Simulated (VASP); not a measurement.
Crystal: InRh.

```
CELL_PARAMETERS angstrom
3.19600 0.00000 0.00000
0.00000 3.19600 0.00000
0.00000 0.00000 3.19600
ATOMIC_POSITIONS crystal
In 0.50000 0.50000 0.50000
Rh 0.00000 0.00000 0.00000
```

- Program: VASP 6.6.1
- Task: single point
- Functional: PBEsol
- Potentials or basis: VASP PAW PBE potentials, release 64 (In_d, Rh_pv)
- Cutoff: 520 eV
- k mesh: 8 × 8 × 8
- Occupations: fermi-dirac, width 0.05 eV
- Spin: no spin polarisation

On this cell: pressure -1.0 GPa; largest force zero by symmetry; band gap on the k mesh none (metal or under the smearing width).

The same run follows on a disturbed copy (atoms moved at random, drawn with an rms of 0.05 Å):

```
In Rh
1.0
     3.19600    0.00000    0.00000
     0.00000    3.19600    0.00000
     0.00000    0.00000    3.19600
In Rh
1 1
Direct
  0.47901 0.49434 0.48482
  0.99671 0.98685 0.99456
```

**Question.** What does the disturbed cell give?

**Answer.** The energy (extrapolated to zero smearing) moves by +7.4 meV/atom; pressure -0.7 GPa; largest force 0.434 eV/Å; band gap on the k mesh none (metal or under the smearing width).

Forces on the atoms (eV/Å):
```
In   0.355 -0.152  0.197
Rh  -0.355  0.152 -0.197
```

Stress tensor (GPa, compression positive):
```
-0.77 -0.19  0.25
-0.19 -0.58 -0.11
 0.25 -0.11 -0.61
```

Caveats: the PAW data sets were made with another functional, which shifts forces and pressure a little.

Timing: of two timed runs behind this (PBEsol single point; inputs of 2 atoms), the shorter took 6.9 s of wall time and the longer 36 s, on one MPI rank of Intel Xeon 6975P-C (Granite Rapids). Launch command: `mpirun -np 1 vasp_std > vasp.out`. The hosts were shared with other jobs, which can slow a run.
